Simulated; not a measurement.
# TaS2 (P6_3/mmc): reference runs

Aim: a first look at TaS2 with PBE, on the cell as given and on a disturbed one.

Everything below comes from runs of the program. Logs are shortened: lines on timing, memory, paths and dates and some standing lists are left out, and cuts for length are marked.

## Step 1: The structure

It takes space group P6_3/mmc (No. 194, hexagonal). The conventional cell has a = 3.339 Å, b = 3.339 Å, c = 12.551 Å, α = 90.00°, β = 90.00°, γ = 120.00°. Ta (site symmetry -6m2) is surrounded by 6 S at 2.47 Å. Around S (site symmetry 3m) lie 3 Ta at 2.47 Å.

The cell is a database's computed one.

## Step 2: Single point, PBE

input.yaml reads:

```yaml
crystal:
  lattice:
    - [3.3385202152, 0.0, 0.0]
    - [-1.6692601076, 2.8912433174, 0.0]
    - [0.0, 0.0, 12.55107349]
  atoms:
    - { symbol: Ta, position: [0.0, 0.0, 0.75] }
    - { symbol: Ta, position: [0.0, 0.0, 0.25] }
    - { symbol: S, position: [0.3333333333, 0.6666666667, 0.37346722] }
    - { symbol: S, position: [0.6666666667, 0.3333333333, 0.87346722] }
    - { symbol: S, position: [0.6666666667, 0.3333333333, 0.62653278] }
    - { symbol: S, position: [0.3333333333, 0.6666666667, 0.12653278] }
kpoints:
  mp_grid: { grid: [9, 9, 3] }
scf:
  occupations: { method: fermi_dirac, width: 0.05 }
hamiltonian:
  xc: pbe
  pseudopotentials: { kind: all_electron, lapw: { basis_error: 0.001 } }
output:
  forces: true
  stress: true
  eigenvalues: true
  populations: true
```

Potentials or basis: all-electron LAPW, scalar-relativistic.

Started as:

```bash
dft run input.yaml --threads 4 --pin off --max-ram 12288MiB --backend cpu --events-out ev --progress --plain --runs-dir out
```

The program printed:

```text
Warning: RAYON_NUM_THREADS=4 ignored (pool sized by the plan → 4); use --threads N
Ta: projections on atomic orbitals take those of the free atom 1s2 2s2 2p6 3s2 3p6 3d10 4s2 4p6 4d10 4f14 5s2 5p6 5d3 6s2, of charge +0.00 (hamiltonian.pseudopotentials.projection_atoms)
S: projections on atomic orbitals take those of the free atom 1s2 2s2 2p6 3s2 3p4, of charge +0.00 (hamiltonian.pseudopotentials.projection_atoms)
LAPW: plane waves up to 8.393 Å⁻¹, error target 1.0e-3 eV per atom; small_component_spin mean_spin; S in spheres of 1.056 Å, 14 of its electrons in bands, Dirac shells []; Ta in spheres of 1.417 Å, 43 of its electrons in bands, Dirac shells [] (how accurate: hamiltonian.pseudopotentials.lapw.basis_error, Limitations)
Engine: dft, x86_64-unknown-linux-gnu
Pseudopotentials: kind: all_electron
Pseudopotential: Ta, LAPW, valence charge 43, lapw/all_electron/scalar/gaussian/Ta, Koelling and Harmon's equation, gaussian nucleus
Pseudopotential: S, LAPW, valence charge 14, lapw/all_electron/scalar/gaussian/S, Koelling and Harmon's equation, gaussian nucleus
Functional definition: PBE
  parameter kappa = 0.804
  parameter beta = 0.06672455060314922
  exchange = pbe_x(kappa = kappa, mu = beta*pi^2/3)
  correlation = pbe_c(beta = beta)
Crystal: 6 atoms, lattice volume = 121.149 Å³
Basis set: ecut = 268.3871835516373 eV, 1251 PW (Γ), exchange–correlation at level 2
Bands: 86, of which v1, the nominal top of the filled ones, is band 71 counted from 1 (70 counted from 0)
Symmetry: 24 space group operations
Space group: P63/mmc (ITA 194), of the structure as read, at distance tolerance 4.9e-5 Å
k-points: 24 of 243
Non-local potential: Ta, projectors of the file, none
Non-local potential: S, projectors of the file, none
Initial density: superposition of atomic densities (chi_scale 0.1, normalization cell, long waves kept (reshape's long-wave potential 0.31 eV rms))
Initial wavefunctions: plane waves of lowest kinetic energy (no species holds an atomic orbital)
Functional: x = pbe(κ = 0.804, μ = 0.2195149727645171), c = pbe(β = 0.06672455060314922)
iter 1 solved again at ethr=2.02e-3 eV; its pass at ethr=1.00e-1 eV (dr2=2.87e0 eV) is discarded
SCF iter   1: F=—  HF=-892596.410756 eV  |F-HF|=—  |Δ(HF+E_count)|=         —  Δρ=4.26e-2  dr2=2.87e0  ethr=2.02e-3  ⟨swp⟩=2.0  Hψ=13333  notcnv=0
preconditioner: auto → LDOS  [metal: Δε(μ)=0.033 eV  Ē_g=16.778 eV  σ=0.050 eV  W_gap=0.16  n_scr=52 (ndim 8)  ℏωp=26.6 eV  f_vac=0.164  D(μ)=4.88/eV (n_scr^D=52)  β→1.0]
SCF iter   2: F=—  HF=-892595.609658 eV  |F-HF|=—  |Δ(HF+E_count)|=   8.01e-1  Δρ=2.17e-2  dr2=8.34e-1  ethr=2.02e-3  ⟨swp⟩=3.1  Hψ=6774  notcnv=0
SCF iter   3: F=—  HF=-892595.396930 eV  |F-HF|=—  |Δ(HF+E_count)|=   2.13e-1  Δρ=7.29e-3  dr2=9.23e-2  ethr=5.87e-4  ⟨swp⟩=3.0  Hψ=6761  notcnv=0
SCF iter   4: F=—  HF=-892595.286881 eV  |F-HF|=—  |Δ(HF+E_count)|=   1.10e-1  Δρ=3.98e-3  dr2=2.37e-2  ethr=6.50e-5  ⟨swp⟩=2.0  Hψ=5919  notcnv=0
iter 5 solved again at ethr=1.43e-6 eV; its pass at ethr=1.67e-5 eV (dr2=2.03e-3 eV) is discarded
SCF iter   5: F=—  HF=-892595.267405 eV  |F-HF|=—  |Δ(HF+E_count)|=         —  Δρ=1.25e-3  dr2=2.02e-3  ethr=1.43e-6  ⟨swp⟩=2.0  Hψ=10141  notcnv=0
the basis was enlarged: its passes take 8.0 MiB over the memory plan, 4 of 4 planned eigensolver slots
SCF iter   6: F=—  HF=-892595.266879 eV  |F-HF|=—  |Δ(HF+E_count)|=   5.26e-4  Δρ=2.97e-4  dr2=1.29e-4  ethr=1.42e-6  ⟨swp⟩=2.0  Hψ=5843  notcnv=0
SCF iter   7: F=—  HF=-892595.266867 eV  |F-HF|=—  |Δ(HF+E_count)|=   1.18e-5  Δρ=7.57e-5  dr2=5.59e-6  ethr=9.05e-8  ⟨swp⟩=2.0  Hψ=5842  notcnv=0
SCF iter   8: F=—  HF=-892595.266870 eV  |F-HF|=—  |Δ(HF+E_count)|=   3.23e-6  Δρ=1.19e-5  dr2=1.12e-7  ethr=3.93e-9  ⟨swp⟩=3.0  Hψ=5979  notcnv=0
SCF iter   9: F=-892595.266870 eV  HF=-892595.266870 eV  |F-HF|=1.98e-9  |Δ(HF+E_count)|=   3.74e-8  Δρ=3.23e-6  dr2=1.08e-8  ethr=7.85e-11  ⟨swp⟩=3.0  Hψ=6018  notcnv=0
SCF 1 converged in 9 iterations: F = -892595.266870 eV  dr2 = 1.08e-8
SCF converged after 9 iterations
Free energy (F): -892595.266870 eV
Harris-Foulkes:  -892595.266870 eV  (|F-HF|=1.98e-9)
Internal energy: -892595.229836 eV  (E = F + TS)
E sigma→0 (E₀):  -892595.248353 eV
Entropy (-TS):   -0.037035 eV (-6.172 meV/atom)
Fermi energy:    11.374645 eV
--- Per-component energies (eV) ---
  E_band       = -14120.062019
  E_kinetic    = 991517.494367
  E_xc         = -20039.528258
  E_electrostatic = -1864073.195944  (all electrons and nuclei)
  E_smearing   = -0.037035  (= −TS)
  E_closure    = 0.000000  (closes the sum)
  E_atoms      = -892553.068878  (free atoms, spherical and without spin; not in F)
  Σ components = -892595.266870   (vs F -892595.266870, Δ=0.00e0)
  Basis errors (estimates in eV, not in F): energy 4.5e-4 per atom: plane waves 4.1e-4 (2.4e-4 summed), levels above the bands 7.0e-81, relativity 3.3e-8, radial functions 4.1e-5, core shells 1.7e-8; eigenvalues (radial functions only) 1.5e-6; not estimated: angular momenta, meshes, grids; target (lapw.basis_error) 1.0e-3; muffin-tin radii S 1.056 Å, Ta 1.417 Å
--- Forces (eV/Å), atoms counted from 1 ---
  atom   1  Ta     0.00000000    -0.00000000     0.00000000
  atom   2  Ta     0.00000000     0.00000000     0.00000000
  atom   3  S     -0.00000000    -0.00000000     0.20094824
  atom   4  S     -0.00000000     0.00000000     0.20094824
  atom   5  S     -0.00000000     0.00000000    -0.20094824
  atom   6  S     -0.00000000    -0.00000000    -0.20094824
  max |Σ_I F_I| component: 5.20e-18 eV/Å
--- Stress (GPa, compression-positive) ---
        0.882147      -0.000000       0.000000
       -0.000000       0.882147       0.000000
        0.000000       0.000000       2.705145
  P = ⅓ Tr σ = 1.4898 GPa (14.898 kbar)
--- Band table (eV; the first three rows and the last of 24) ---
  k-point 0: bands = ["-383.9892", "-383.9892", "-383.9892", "-383.9892", "-383.9726", "-383.9726", "-205.5478", "-205.5478", "-205.5478", "-205.5478", "-205.5359", "-205.5359", "-205.5288", "-205.5288", "-205.5288", "-205.5288", "-193.6993", "-193.6993", "-193.6993", "-193.6993", "-138.4834", "-138.4834", "-138.4834", "-138.4834", "-138.4834", "-138.4834", "-138.4834", "-138.4834", "-138.4512", "-138.4512", "-138.4512", "-138.4512", "-56.5828", "-56.5828", "-23.1104", "-23.1103", "-22.9942", "-22.9942", "-22.9942", "-22.9942", "-8.4489", "-8.4489", "-8.4186", "-8.4186", "-8.4166", "-8.4166", "-8.4162", "-8.4162", "-8.4161", "-8.4161", "-8.4045", "-8.4045", "-8.4045", "-8.4045", "-2.7711", "-2.6053", "-1.2548", "-0.9408", "5.3549", "6.2310", "8.8541", "8.8541", "8.8769", "8.8769", "9.0439", "9.9974", "9.9974", "10.0186", "10.0186", "10.9193", "12.1070", "12.9923", "14.5480", "14.5480", "14.6782", "14.6782", "14.7051", "14.7051", "14.7775", "14.7775", "15.9554", "16.2451", "19.3031", "19.5795", "20.2577", "21.5657"]
  k-point 1: bands = ["-383.9892", "-383.9892", "-383.9892", "-383.9892", "-383.9726", "-383.9726", "-205.5478", "-205.5478", "-205.5478", "-205.5478", "-205.5359", "-205.5359", "-205.5288", "-205.5288", "-205.5288", "-205.5288", "-193.6993", "-193.6993", "-193.6993", "-193.6993", "-138.4834", "-138.4834", "-138.4834", "-138.4834", "-138.4834", "-138.4834", "-138.4834", "-138.4834", "-138.4512", "-138.4512", "-138.4512", "-138.4512", "-56.5828", "-56.5828", "-23.1104", "-23.1103", "-22.9942", "-22.9942", "-22.9942", "-22.9942", "-8.4489", "-8.4489", "-8.4186", "-8.4186", "-8.4166", "-8.4166", "-8.4161", "-8.4161", "-8.4161", "-8.4161", "-8.4045", "-8.4045", "-8.4045", "-8.4045", "-2.7345", "-2.6523", "-1.1723", "-1.0161", "5.5370", "5.9632", "8.8597", "8.8597", "8.8711", "8.8711", "9.4696", "10.0029", "10.0029", "10.0134", "10.0134", "10.3382", "12.4810", "12.8658", "14.5659", "14.5659", "14.6183", "14.6183", "14.7508", "14.7508", "14.7744", "14.7744", "16.0324", "16.1777", "19.3453", "19.4851", "20.5394", "21.2179"]
  k-point 2: bands = ["-383.9892", "-383.9892", "-383.9892", "-383.9892", "-383.9726", "-383.9726", "-205.5478", "-205.5478", "-205.5478", "-205.5478", "-205.5359", "-205.5359", "-205.5288", "-205.5288", "-205.5288", "-205.5288", "-193.6993", "-193.6993", "-193.6993", "-193.6993", "-138.4834", "-138.4834", "-138.4834", "-138.4834", "-138.4834", "-138.4834", "-138.4834", "-138.4834", "-138.4512", "-138.4512", "-138.4512", "-138.4512", "-56.5813", "-56.5813", "-23.1037", "-23.1036", "-23.0297", "-23.0297", "-23.0023", "-23.0023", "-8.4467", "-8.4467", "-8.4207", "-8.4207", "-8.4178", "-8.4178", "-8.4152", "-8.4152", "-8.4144", "-8.4144", "-8.4056", "-8.4056", "-8.4047", "-8.4047", "-2.6009", "-2.4365", "-1.1967", "-0.8999", "5.5631", "6.4313", "8.3532", "8.3898", "8.7146", "9.0017", "9.0334", "9.4899", "9.7209", "9.7672", "10.0298", "10.9760", "12.0125", "12.5525", "14.3856", "14.5477", "14.5675", "14.6502", "14.7034", "14.8439", "14.9009", "15.0401", "16.7848", "17.0701", "20.0731", "20.2641", "20.3509", "20.8513"]
  k-point 23: bands = ["-383.9892", "-383.9892", "-383.9892", "-383.9892", "-383.9726", "-383.9726", "-205.5478", "-205.5478", "-205.5478", "-205.5478", "-205.5359", "-205.5359", "-205.5288", "-205.5288", "-205.5288", "-205.5288", "-193.6993", "-193.6993", "-193.6993", "-193.6993", "-138.4834", "-138.4834", "-138.4834", "-138.4834", "-138.4834", "-138.4834", "-138.4834", "-138.4834", "-138.4512", "-138.4512", "-138.4512", "-138.4512", "-56.5678", "-56.5678", "-23.2189", "-23.2189", "-23.1823", "-23.1823", "-23.0456", "-23.0456", "-8.4388", "-8.4388", "-8.4272", "-8.4272", "-8.4181", "-8.4181", "-8.4115", "-8.4115", "-8.4104", "-8.4104", "-8.4100", "-8.4100", "-8.4060", "-8.4060", "-0.7492", "-0.7492", "-0.5075", "-0.5075", "6.3770", "6.3770", "6.6136", "6.7122", "7.4088", "7.4088", "7.8855", "7.8855", "8.5523", "8.7368", "9.6061", "9.6061", "12.0661", "12.0661", "13.6807", "13.6961", "15.4933", "15.4933", "16.3431", "16.3431", "17.1927", "17.1927", "17.9058", "18.6173", "18.7726", "18.7726", "20.7394", "21.7351"]
--- Löwdin populations: 6 sites ---
  site symbol       q [e]
     0     Ta     72.4209
     1     Ta     72.4209
     2      S     16.1897
     3      S     16.1897
     4      S     16.1897
     5      S     16.1897
  spilling = 0.001902 (of n_electrons = 210.000000)
```

Wall time 8.3 s (4 threads of AMD EPYC 9R45 (Zen 5), shared host); peak memory 0.83 GiB.

Results:

* Free energy: -892595.2669 eV
* Pressure: 1.5 GPa
* Largest force: 0.201 eV/Å
* Band gap on the k mesh: none (metal or under the smearing width)
* Loewdin charges: Ta +0.58; S -0.19 e

Forces on the atoms (eV/Å):
```
Ta   0.000  0.000  0.000
Ta   0.000  0.000  0.000
S    0.000  0.000  0.201
S    0.000  0.000  0.201
S    0.000  0.000 -0.201
S    0.000  0.000 -0.201
```

Caveat: the atomic charges don't sum to the cell's charge; this functional lacks dispersion, which binds the layers, so the pressure and a relaxed spacing across them are unreliable.

## Step 3: Single point, PBE (atoms moved at random, drawn with an rms of 0.05 Å)

input.yaml reads:

```yaml
crystal:
  lattice:
    - [3.3385202152, 0.0, 0.0]
    - [-1.6692601076, 2.8912433174, 0.0]
    - [0.0, 0.0, 12.55107349]
  atoms:
    - { symbol: Ta, position: [-0.018085, -0.013362, 0.751681] }
    - { symbol: Ta, position: [0.000204, 0.007539, 0.249245] }
    - { symbol: S, position: [0.324663, 0.668872, 0.37447] }
    - { symbol: S, position: [0.693412, 0.355549, 0.870534] }
    - { symbol: S, position: [0.663262, 0.331034, 0.62551] }
    - { symbol: S, position: [0.320714, 0.649043, 0.125864] }
kpoints:
  mp_grid: { grid: [9, 9, 3] }
scf:
  occupations: { method: fermi_dirac, width: 0.05 }
hamiltonian:
  xc: pbe
  pseudopotentials: { kind: all_electron, lapw: { basis_error: 0.001 } }
output:
  forces: true
  stress: true
  eigenvalues: true
  populations: true
```

Potentials or basis: all-electron LAPW, scalar-relativistic.

Started as:

```bash
dft run input.yaml --threads 4 --pin off --max-ram 12288MiB --backend cpu --events-out ev --progress --plain --runs-dir out
```

The program printed:

```text
Warning: RAYON_NUM_THREADS=4 ignored (pool sized by the plan → 4); use --threads N
Ta: projections on atomic orbitals take those of the free atom 1s2 2s2 2p6 3s2 3p6 3d10 4s2 4p6 4d10 4f14 5s2 5p6 5d3 6s2, of charge +0.00 (hamiltonian.pseudopotentials.projection_atoms)
S: projections on atomic orbitals take those of the free atom 1s2 2s2 2p6 3s2 3p4, of charge +0.00 (hamiltonian.pseudopotentials.projection_atoms)
LAPW: plane waves up to 8.939 Å⁻¹, error target 1.0e-3 eV per atom; small_component_spin mean_spin; S in spheres of 1.007 Å, 14 of its electrons in bands, Dirac shells []; Ta in spheres of 1.351 Å, 43 of its electrons in bands, Dirac shells [] (how accurate: hamiltonian.pseudopotentials.lapw.basis_error, Limitations)
[... 4 set-up lines as earlier in the session ...]
[... 63 lines left out ...]
  k-point 1: bands = ["-383.9879", "-383.9804", "-383.9784", "-383.9734", "-383.9659", "-383.9605", "-205.5457", "-205.5404", "-205.5369", "-205.5356", "-205.5272", "-205.5229", "-205.5225", "-205.5213", "-205.5169", "-205.5160", "-193.8091", "-193.6990", "-193.6522", "-193.6356", "-138.5963", "-138.5849", "-138.5578", "-138.4853", "-138.4800", "-138.4510", "-138.4386", "-138.4345", "-138.4246", "-138.4186", "-138.4061", "-138.3867", "-56.5834", "-56.5679", "-23.1262", "-23.0925", "-23.0263", "-22.9867", "-22.9827", "-22.9623", "-8.4444", "-8.4353", "-8.4185", "-8.4168", "-8.4104", "-8.4082", "-8.4064", "-8.4060", "-8.4032", "-8.4009", "-8.4000", "-8.3954", "-8.3931", "-8.3889", "-2.7888", "-2.6214", "-1.1696", "-1.0057", "5.5260", "5.9603", "8.6602", "8.7734", "8.9032", "8.9834", "9.4657", "9.6546", "9.8937", "10.2599", "10.3026", "10.4120", "12.4791", "12.8769", "14.1208", "14.4015", "14.4235", "14.5994", "14.8026", "14.8380", "14.8828", "15.1382", "16.1430", "16.3078", "19.3489", "19.4866", "20.4973", "21.1946"]
  k-point 2: bands = ["-383.9879", "-383.9804", "-383.9784", "-383.9734", "-383.9659", "-383.9605", "-205.5457", "-205.5404", "-205.5369", "-205.5356", "-205.5272", "-205.5229", "-205.5225", "-205.5213", "-205.5169", "-205.5160", "-193.8091", "-193.6990", "-193.6522", "-193.6356", "-138.5963", "-138.5849", "-138.5578", "-138.4853", "-138.4800", "-138.4510", "-138.4386", "-138.4345", "-138.4246", "-138.4186", "-138.4061", "-138.3867", "-56.5818", "-56.5664", "-23.1194", "-23.0858", "-23.0615", "-23.0222", "-22.9922", "-22.9705", "-8.4421", "-8.4331", "-8.4188", "-8.4172", "-8.4101", "-8.4094", "-8.4062", "-8.4062", "-8.4029", "-8.4020", "-8.4002", "-8.3954", "-8.3942", "-8.3890", "-2.6362", "-2.4187", "-1.1957", "-0.8965", "5.5597", "6.4304", "8.2421", "8.4732", "8.6580", "8.8596", "9.0611", "9.3165", "9.8610", "9.9621", "10.0913", "10.9782", "11.9881", "12.4940", "14.2220", "14.4341", "14.5840", "14.6748", "14.7546", "14.8515", "14.8942", "15.1687", "16.8312", "17.1253", "20.1109", "20.3021", "20.4752", "20.8211"]
  k-point 121: bands = ["-383.9879", "-383.9804", "-383.9784", "-383.9734", "-383.9659", "-383.9605", "-205.5457", "-205.5404", "-205.5369", "-205.5356", "-205.5272", "-205.5229", "-205.5225", "-205.5213", "-205.5169", "-205.5160", "-193.8091", "-193.6990", "-193.6522", "-193.6356", "-138.5963", "-138.5849", "-138.5578", "-138.4853", "-138.4800", "-138.4510", "-138.4386", "-138.4345", "-138.4246", "-138.4186", "-138.4061", "-138.3867", "-56.5711", "-56.5557", "-23.2367", "-23.2172", "-23.1074", "-23.0741", "-23.0643", "-23.0409", "-8.4302", "-8.4274", "-8.4222", "-8.4212", "-8.4184", "-8.4096", "-8.4066", "-8.4049", "-8.4030", "-8.4003", "-8.3975", "-8.3963", "-8.3952", "-8.3896", "-1.3323", "-1.1323", "-0.6218", "-0.5472", "5.9662", "6.0969", "6.9273", "7.0328", "7.4273", "7.5749", "8.2957", "8.5368", "9.3363", "9.4204", "9.8031", "10.1692", "11.3077", "11.4340", "14.5090", "14.7718", "15.1127", "15.1628", "15.6116", "15.8492", "16.3350", "16.5071", "17.8547", "18.1469", "19.3121", "19.7026", "20.1267", "20.3794"]
--- Löwdin populations: 6 sites ---
  site symbol       q [e]
     0     Ta     72.4307
     1     Ta     72.4182
     2      S     16.1927
     3      S     16.1659
     4      S     16.1988
     5      S     16.1940
  spilling = 0.001904 (of n_electrons = 210.000000)
```

populations.tsv:

```text
# site	symbol	l	j	q
# orbitals = lowdin
# n_electrons = 210.000000
# spilling = 0.001904
# projection_atom_Ta: 1s2 2s2 2p6 3s2 3p6 3d10 4s2 4p6 4d10 4f14 5s2 5p6 5d3 6s2
# projection_atom_S: 1s2 2s2 2p6 3s2 3p4
0	Ta	0_1S	-	2.000000
0	Ta	0_2S	-	1.999990
0	Ta	0_3S	-	1.999874
0	Ta	0_4S	-	1.998680
0	Ta	0_5S	-	1.975368
0	Ta	0_6S	-	0.595019
0	Ta	1_2P	-	6.000000
0	Ta	1_3P	-	5.999999
0	Ta	1_4P	-	5.999967
0	Ta	1_5P	-	5.994867
0	Ta	2_3D	-	10.000000
0	Ta	2_4D	-	9.999960
0	Ta	2_5D	-	3.867926
0	Ta	3_4F	-	13.999023
1	Ta	0_1S	-	2.000000
1	Ta	0_2S	-	1.999991
1	Ta	0_3S	-	1.999880
1	Ta	0_4S	-	1.998735
1	Ta	0_5S	-	1.976327
1	Ta	0_6S	-	0.599363
1	Ta	1_2P	-	6.000000
1	Ta	1_3P	-	6.000000
1	Ta	1_4P	-	5.999971
1	Ta	1_5P	-	5.995535
1	Ta	2_3D	-	10.000000
1	Ta	2_4D	-	9.999962
1	Ta	2_5D	-	3.849287
1	Ta	3_4F	-	13.999104
2	S	0_1S	-	1.999923
2	S	0_2S	-	1.994534
2	S	0_3S	-	1.777315
2	S	1_2P	-	5.999249
2	S	1_3P	-	4.421667
3	S	0_1S	-	1.999909
3	S	0_2S	-	1.993610
3	S	0_3S	-	1.752997
3	S	1_2P	-	5.999122
3	S	1_3P	-	4.420260
4	S	0_1S	-	1.999924
4	S	0_2S	-	1.994634
4	S	0_3S	-	1.780505
4	S	1_2P	-	5.999264
4	S	1_3P	-	4.424484
5	S	0_1S	-	1.999919
5	S	0_2S	-	1.994277
5	S	0_3S	-	1.769863
5	S	1_2P	-	5.999214
5	S	1_3P	-	4.430736
```

Wall time 84 s (4 threads of AMD EPYC 9R45 (Zen 5), shared host); peak memory 2.1 GiB.

Results:

```
Free energy            : -892595.1396 eV
Pressure               : 2.0 GPa
Largest force          : 1.786 eV/Å
Band gap on the k mesh : none (metal or under the smearing width)
Loewdin charges        : Ta +0.57, +0.58; S -0.19, -0.17, -0.20 e
```

Forces in eV/Å, atoms in the order of the input:
```
Ta   0.898  1.042 -1.138
Ta  -0.147 -0.610  0.319
S    0.132  0.117 -0.132
S   -0.601 -0.787  1.106
S   -0.303 -0.256  0.057
S    0.021  0.493 -0.211
```

Caveat: the atomic charges don't sum to the cell's charge.
